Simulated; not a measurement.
Crystal: CaSb2.

```
Sb Ca
1.0
     4.69673    0.00000    0.00000
     0.00000    4.27080    0.00000
    -2.02930    0.00000    8.76930
Sb Ca
4 2
Cartesian
  3.6847 3.2031 3.3589
  -1.0172 1.0677 5.4104
  -1.0523 3.2031 8.5985
  3.7197 1.0677 0.1708
  1.3291 3.2031 6.2457
  1.3383 1.0677 2.5237
```

The cell is a database's computed one.

```yaml
Program: an electronic-structure code
Task: single point
Functional: PBEsol
Potentials_or_basis: built-in PAW
Cutoff: "420 eV (not typed: the program's choice for these potentials)"
k_mesh: 6 × 6 × 3
Occupations: fermi-dirac, width 0.05 eV
Spin: no spin polarisation
```

On this cell: pressure -2.0 GPa; largest force 0.270 eV/Å; band gap on the k mesh none (metal or under the smearing width).

The same run follows on a disturbed copy (atoms moved at random, drawn with an rms of 0.05 Å):

```
Sb Ca
1.0
     4.69673    0.00000    0.00000
     0.00000    4.27080    0.00000
    -2.02930    0.00000    8.76930
Sb Ca
4 2
Direct
  0.95793 0.76135 0.37630
  0.05003 0.25115 0.61615
  0.20291 0.74960 0.97883
  0.81143 0.24588 0.02399
  0.57922 0.75824 0.70376
  0.40976 0.24263 0.28961
```

Problem. What does the disturbed cell give?

Solution. The energy (extrapolated to zero smearing) moves by +4.9 meV/atom; pressure -2.0 GPa; largest force 0.337 eV/Å; band gap on the k mesh none (metal or under the smearing width).

Forces in eV/Å, atoms in the order of the input:
```
Sb  -0.162 -0.226  0.067
Sb  -0.101  0.126 -0.031
Sb   0.211 -0.048 -0.051
Sb  -0.308  0.059 -0.122
Ca   0.155 -0.068  0.122
Ca   0.205  0.158  0.015
```

Stress tensor (GPa, compression positive):
```
-1.62 -0.05 -0.17
-0.05 -1.69  0.06
-0.17  0.06 -2.69
```

Caveats: the PAW data sets come from PBE, with cores solved anew for the run's functional, which leaves a small shift of forces and pressure.

Of two timed runs behind this (PBEsol single point; inputs of 6 atoms), the shorter took 4.7 s of wall time and the longer 9.8 s, on 2 threads of Intel Xeon 6975P-C (Granite Rapids). Launch command: `dft run input.yaml --threads 2 --pin off --max-ram 5632MiB --backend cpu --events-out ev --progress --plain --runs-dir out`. The hosts were shared, so the times are rough. The program was a development build.
